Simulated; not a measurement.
BaCo2As2:

```
Ba As Co
1.0
    -2.00097    2.00097    6.19561
     2.00097   -2.00097    6.19561
     2.00097    2.00097   -6.19561
Ba As Co
1 2 2
Direct
  0.00000 0.00000 0.00000
  0.34292 0.34292 0.00000
  0.65708 0.65708 0.00000
  0.25000 0.75000 0.50000
  0.75000 0.25000 0.50000
```

The cell is a database's computed one.

```yaml
Program: an electronic-structure code
Task: single point
Functional: PBE
Potentials_or_basis: built-in PAW
Cutoff: "420 eV (not typed: the program's choice for these potentials)"
k_mesh: 9 × 9 × 9
Occupations: fermi-dirac, width 0.05 eV
Spin: collinear spin, ferromagnetic start
Starting_moments: "[0.0, 0.0, 0.0, 2.0, 2.0] μB"
```

On this cell: pressure 1.3 GPa; largest force 0.557 eV/Å; net moment 1.11 μB per cell; site moments Ba +0.01; As +0.00; Co +0.54 μB; band gap on the k mesh none (metal or under the smearing width).

The same run follows on a disturbed copy (atoms moved at random, drawn with an rms of 0.05 Å):

```
CELL_PARAMETERS angstrom
-2.00097 2.00097 6.19561
2.00097 -2.00097 6.19561
2.00097 2.00097 -6.19561
ATOMIC_POSITIONS crystal
Ba 0.01144 0.99520 0.00876
As 0.34991 0.34572 0.01269
As 0.65136 0.65581 0.99152
Co 0.23640 0.75342 0.49109
Co 0.73930 0.25156 0.49229
```

What does the disturbed cell give?

The energy (extrapolated to zero smearing) moves by +10.8 meV/atom; pressure 1.9 GPa; largest force 1.035 eV/Å; net moment 1.12 μB per cell; site moments Ba +0.01; As +0.00; Co +0.55, +0.54 μB; band gap on the k mesh none (metal or under the smearing width).

Forces in eV/Å, atoms in the order of the input:
```
Ba   0.050 -0.125  0.014
As  -0.056 -0.707  0.754
As   0.170 -0.133 -0.766
Co  -0.016  0.302  0.037
Co  -0.148  0.664 -0.039
```

Stress tensor (GPa, compression positive):
```
 1.60 -0.01 -0.29
-0.01  1.90 -0.78
-0.29 -0.78  2.19
```

Run times: of two timed runs behind this (PBE single point; inputs of 5 atoms), the shorter needed 36 s of wall time and the longer 6.8 min, on 2 threads of AMD EPYC 7B13 (Zen 3). Launch command: `dft run input.yaml --threads 2 --pin off --max-ram 5120MiB --backend cpu --events-out ev --progress --plain --runs-dir out`. The hosts were shared, and the program was a development build.
